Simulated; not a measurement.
Runs of the program on LiFeAs. The structure is tetragonal, space group I4mm (No. 107). Conventional cell: a = 3.020 Å, b = 3.020 Å, c = 8.007 Å, α = 90.00°, β = 90.00°, γ = 90.00°. Around As (site symmetry 4mm) lie 4 Fe at 2.43 Å and 5 Li at 2.56 to 2.59 Å. Fe (site symmetry 4mm) is surrounded by 4 As at 2.43 Å and 5 Li at 2.57 to 2.58 Å. Li (site symmetry 4mm) has 5 As at 2.56 to 2.59 Å and 5 Fe at 2.57 to 2.58 Å as nearest neighbours. Measurements of this composition are mostly on another form, of space group No. 129.

| spin | fixed moment (μB) | pressure (GPa) | moment (μB) | largest force (eV/Å) |
| --- | --- | --- | --- | --- |
| collinear, ferromagnetic start | 0.8 | 1.9 | 0.80 | 0.28 |
| collinear, ferromagnetic start | 6.0 | 51.1 | 6.00 | 1.85 |
| collinear, ferromagnetic start | 1.5 | 5.6 | 1.50 | 0.18 |
| collinear, program default start | 0.0 | -0.7 | 0.00 | 0.15 |
| collinear, ferromagnetic start | 4.5 | 34.7 | 4.50 | 1.21 |
| collinear, ferromagnetic start | 3.8 | (b) | 3.80 | (a) |
| collinear, ferromagnetic start | 2.2 | 11.3 | 2.20 | 0.25 |
| collinear, ferromagnetic start | 3.0 | 19.1 | 3.00 | 0.72 |

Alike in all rows: task single point; level PBE; potentials or basis built-in PAW; cell as given; k mesh 10 × 10 × 10; cutoff (eV) 420; smearing fermi-dirac 0.05 eV.

Question: Estimate the missing entries.

Answer: (a) 0.99; (b) 27.5.

Caveats: the total moment is fixed, so each spin has its own Fermi level; the thresholds are loose for stress; a cell with one magnetic atom can't hold antiferromagnetic order, which such compounds often take (some runs); the pressure on the cell as given is tens of GPa (some runs); forces of over 1 eV/Å show positions far from the minimum, so gaps and moduli don't describe the material at rest (some runs).

Time and hardware: 8 timed runs behind this (PBE single point; inputs of 3 atoms) needed 6.5 to 18 s of wall time each (median 9.1 s), on 2 threads of Arm Neoverse V2. Launch command: `dft run input.yaml --threads 2 --pin off --max-ram 5632MiB --backend cpu --events-out ev --progress --plain --runs-dir out`. The hosts were shared, and the program was a development build.
